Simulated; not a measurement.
**HfN: the effect of functional**

HfN:

```
Hf N
1.0
     0.00000    2.40471    2.40471
     2.40471    0.00000    2.40471
     2.40471    2.40471    0.00000
Hf N
1 1
Cartesian
  0.0000 0.0000 0.0000
  1.2024 1.2024 1.2024
```

The cell comes from a database or a generator and needn't be the stable form of this composition.

The cell isn't the ideal one: volume scaled by 0.94.

Alike in all runs:

- Program: an electronic-structure code
- Task: single point
- Potentials or basis: all-electron LAPW, scalar-relativistic
- Cutoff: 411 eV (chosen from the basis error)
- Basis error allowed: 0.001 eV/atom
- k mesh: 9 × 9 × 9
- Occupations: fermi-dirac, width 0.05 eV
- Spin: no spin polarisation

```tsv
functional	pressure (GPa)
LDA	2.8
PBEsol	?
r2SCAN	11.4
```

Q: What does the run with functional PBEsol give?

A: Pressure 7.7 GPa.

Runs at the PBE level aren't shown here.

Wall times with 2 atoms in the input: LDA single point, 24 s; PBEsol single point, 26 s; r2SCAN single point, 33 s. They ran on one thread of Arm Neoverse V1. This isn't a like-for-like benchmark. The hosts were shared with other jobs. The program was a development build.
